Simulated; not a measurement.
Crystal: SnAu (Yuanjiangite).

```
Au Sn
1.0
     4.31400    0.00000    0.00000
    -2.15700    3.73603    0.00000
     0.00000    0.00000    5.51200
Au Sn
2 2
Cartesian
  0.0000 0.0000 2.7560
  0.0000 0.0000 0.0000
  2.1570 1.2453 4.1340
  0.0000 2.4907 1.3780
```

* Program: an electronic-structure code
* Task: relaxation of cell and atoms
* Functional: RPBE
* Dispersion: D3(BJ)
* Potentials or basis: built-in PAW
* Cutoff: 420 eV (not typed: the program's choice for these potentials)
* k mesh: 7 × 7 × 5
* Occupations: fermi-dirac, width 0.05 eV
* Spin: no spin polarisation

At the start: volume 22.21 Å³/atom.

How do energy, volume and symmetry change on relaxing?

It ends after 6 steps and the volume is 19.55 Å³/atom (-12.0 %); space group P6_3/mmc (No. 194, to 0.05 Å).

Step by step:
```
step  energy change (eV)  largest force (eV/Å)  volume (Å³)
   1              0.0000                0.0000        88.84
   2             -0.5056                0.0000        76.92
   3             -0.5243                0.0000        78.56
   4             -0.5253                0.0000        78.18
   5             -0.5253                0.0000        78.21
   6             -0.5200                0.0000        78.21
```

Final structure:
```cif
data_structure
_symmetry_space_group_name_H-M 'P 1'
_symmetry_Int_Tables_number 1
_cell_length_a 4.1038
_cell_length_b 4.1038
_cell_length_c 5.3622
_cell_angle_alpha 90.000
_cell_angle_beta 90.000
_cell_angle_gamma 120.000
_cell_volume 78.21
loop_
_atom_site_label
_atom_site_type_symbol
_atom_site_fract_x
_atom_site_fract_y
_atom_site_fract_z
_atom_site_occupancy
Au1 Au 0.00000 0.00000 0.50000 1
Au2 Au 0.00000 0.00000 0.00000 1
Sn1 Sn 0.66667 0.33333 0.75000 1
Sn2 Sn 0.33333 0.66667 0.25000 1
```

Caveat: the plane-wave basis is chosen anew once the cell has moved, so the energies of steps on either side of that aren't comparable; the volume moved by -12 % from the deposited cell, more than functionals usually miss; the PAW data sets come from PBE, with cores solved anew for the run's functional, which leaves a small shift of forces and pressure.

Cost: the RPBE+D3(BJ) cell relaxation behind this (4 atoms in its input) took 8.6 s of wall time on 2 threads of AMD EPYC 7R43 (Zen 3), with a peak memory of 0.46 GiB. Command: `dft run input.yaml --threads 2 --pin off --max-ram 5632MiB --backend cpu --events-out ev --progress --plain --runs-dir out`. The host was shared with other jobs. The program was a development build.
